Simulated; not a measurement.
Mo2C:

```
Mo C
1.0
     3.05605    0.00000    0.00000
    -1.52802    2.64662    0.00000
     0.00000    0.00000    4.63896
Mo C
2 1
Direct
  0.66667 0.33333 0.75023
  0.33333 0.66667 0.24977
  0.00000 0.00000 0.50000
```

The cell comes from a database or a generator and needn't be the stable form of this composition.

Base run:

| Item | Value |
| --- | --- |
| Program | unnamed code |
| Functional | PBEsol |
| Potentials or basis | built-in PAW |
| Cutoff | 420 eV |
| Density cutoff | 1680 eV |
| k mesh | 10 × 10 × 6 |
| Occupations | fermi-dirac, width 0.05 eV |
| Spin | no spin polarisation |
| Hubbard terms | Mo d U = 3 eV |

Its results: band gap on the k mesh none (metal or under the smearing width); pressure -5.9 GPa; largest force 0.107 eV/Å.

Task: The run is repeated on the same cell with these changes: hubbard terms from Mo d U = 3 eV to Mo d U = 8 eV. What comes out?

Result: Band gap on the k mesh none (metal or under the smearing width); pressure -1.4 GPa; largest force 0.294 eV/Å.

Caveats: U without spin polarisation on a metal has little footing; the PAW data sets come from PBE, with cores solved anew for the run's functional, which leaves a small shift of forces and pressure; the U is typed as a test and isn't derived for this compound.

Not every run made on this cell is shown here.

Run times: of two timed runs behind this (PBEsol+U band structure; inputs of 3 atoms), the shorter needed 7.4 s of wall time and the longer 9.7 s, on 2 threads of AMD EPYC (Zen 3). Launch command: `dft run input.yaml --threads 2 --pin off --max-ram 5632MiB --backend cpu --events-out ev --progress --plain --runs-dir out`. The hosts were shared, and the program was a development build.
